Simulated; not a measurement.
A crystal relaxed with r2SCAN has space group I4/mmm (No. 139) and a = 3.881 Å, c = 29.707 Å.

```
atom  site       x       y       z
   K    4e  0.0000  0.0000  0.2922
  La    4e  0.0000  0.0000  0.4282
  Xx    4e  0.0000  0.0000  0.1409
  Xx    2a  0.0000  0.0000  0.0000
   O    4e  0.5000  0.5000  0.3005
   O    8g  0.5000  0.0000  0.3725
   O    4e  0.5000  0.5000  0.4355
   O    4c  0.5000  0.0000  0.0000
```

r2SCAN gives an indirect gap of 2.51 eV, from X to Γ; the least direct gap is 2.67 eV at Γ. HSE06 gives an indirect gap of 3.58 eV, from X to Γ; the least direct gap is 3.76 eV at Γ. Meshes: r2SCAN 10×10×10, HSE06 6×6×6.

Task: Which element is Xx?
A. Sn
B. Ti
C. Hf
D. Zr

Result: B. Xx is Ti: K2La2Ti3O10 (I4/mmm) from a database structure. K has 9 O at 2.75–3.08 Å; La has 12 O at 2.55–2.88 Å; Ti has 6 O at 1.74–2.27 Å; Ti has 6 O at 1.91–1.94 Å; O has 1 Ti at 1.74 Å and 5 K at 2.75–2.76 Å; O has 2 Ti at 1.98 Å and 2 La at 2.55 Å and 2 K at 3.08 Å; O has 2 Ti at 1.91–2.27 Å and 4 La at 2.75 Å; O has 2 Ti at 1.94 Å and 4 La at 2.88 Å.

Calculated for a static, non-magnetic cell.

Spin-orbit coupling is left out.

Time and hardware: 6 timed runs behind this (inputs of 17 atoms) needed 30 s to 15 min of wall time each (median 59 s), on one NVIDIA H100 GPU, with 2 threads of AMD EPYC 7R13 (Zen 3). Among them: r2SCAN single point, 30 s; HSE06 single point, 14 min. Each time covers all that its run computed. The hosts were shared, so the times are rough. The program was a development build.
